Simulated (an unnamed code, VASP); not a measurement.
# TlCl in VASP and in the unnamed code

The input INCAR:

```
  PREC = Accurate
  ENCUT = 550
  EDIFF = 1E-7
  ISMEAR = 0
  SIGMA = 0.1
  LREAL = F
  LASPH = T
  NELM = 60
  ALGO = Fast
  ISIF = 2
  LWAVE = F
  LCHARG = F
  GGA = CA
```

Contents of KPOINTS:

```
regular mesh
0
Gamma
  7 7 7
```

File POSCAR:

```
TlCl
3.834
    1.000000000000      0.000000000000      0.000000000000
    0.000000000000      1.000000000000      0.000000000000
    0.000000000000      0.000000000000      1.000000000000
Tl Cl
1 1
Direct
    0.0000000000      0.0000000000      0.0000000000
    0.5000000000      0.5000000000      0.5000000000
```

File input.yaml:

```yaml
crystal:
  lattice:
    - [3.834, 0.0, 0.0]
    - [0.0, 3.834, 0.0]
    - [0.0, 0.0, 3.834]
  atoms:
    - { symbol: Tl, position: [0.0, 0.0, 0.0] }
    - { symbol: Cl, position: [0.5, 0.5, 0.5] }
hamiltonian:
  xc: lda
  pseudopotentials: { kind: paw }
kpoints:
  mp_grid: { grid: [7, 7, 7] }
scf:
  occupations: { method: gaussian, width: 0.1 }
output:
  forces: true
  stress: true
  eigenvalues: true
  write_density: true
  write_potential: true
  elf: true
  volumetric_format: npy
```

Alike in both runs: task single point; functional LDA; k mesh 7 × 7 × 7; occupations gaussian, width 0.1 eV; no spin polarisation.

```csv
,VASP,unnamed code
version,VASP 6.6.1,unnamed code
potentials or method,"VASP PAW LDA potentials, release 64 (Tl_d_GW, Cl_GW)",unnamed-code PAW
plane-wave cutoff (eV),550,420
valence electrons in the cell,22,20
```

|  | VASP | unnamed code | unnamed code less VASP |
| --- | --- | --- | --- |
| gap on the k mesh at the Fermi level (eV) | 2.34 | 2.35 | +0.015 |
| least direct gap on the mesh (eV) | 2.34 | 2.35 | +0.015 |
| pressure (GPa) | -3.2 | -3.2 | +0.03 |

The two sets of potentials don't hold the same shells in valence.

Caveats: spin-orbit coupling is left out, which as a rule narrows the gap of such compounds by several tenths of an eV; an odd mesh through Γ misses points on the zone boundary, where band edges often lie (VASP); odd divisions of the mesh miss points on the zone boundary, where band edges often lie, so the gap on the mesh can be too wide (unnamed code); the PAW data sets come from PBE, with cores solved anew for the run's functional, which leaves a small shift of forces and pressure (unnamed code).

Time and hardware:

|  | VASP | unnamed code |
| --- | --- | --- |
| wall time | not given | 2 s |
| run on | 1 core | 2 threads |
| processor | Intel Xeon 6975P-C (Granite Rapids) | Intel Xeon at 2.5 GHz (Skylake/Cascade Lake) |
| launch command | `mpirun -np 1 vasp_std > vasp.out` | `dft run input.yaml --threads 2 --pin off --max-ram 5632MiB --backend cpu --events-out ev --progress --plain --runs-dir out` |

Each time is that of a single run on a host shared with other jobs, which can slow it. A time includes anything else that the run computed. The unnamed code was a development build. These times show the scale of the cost.
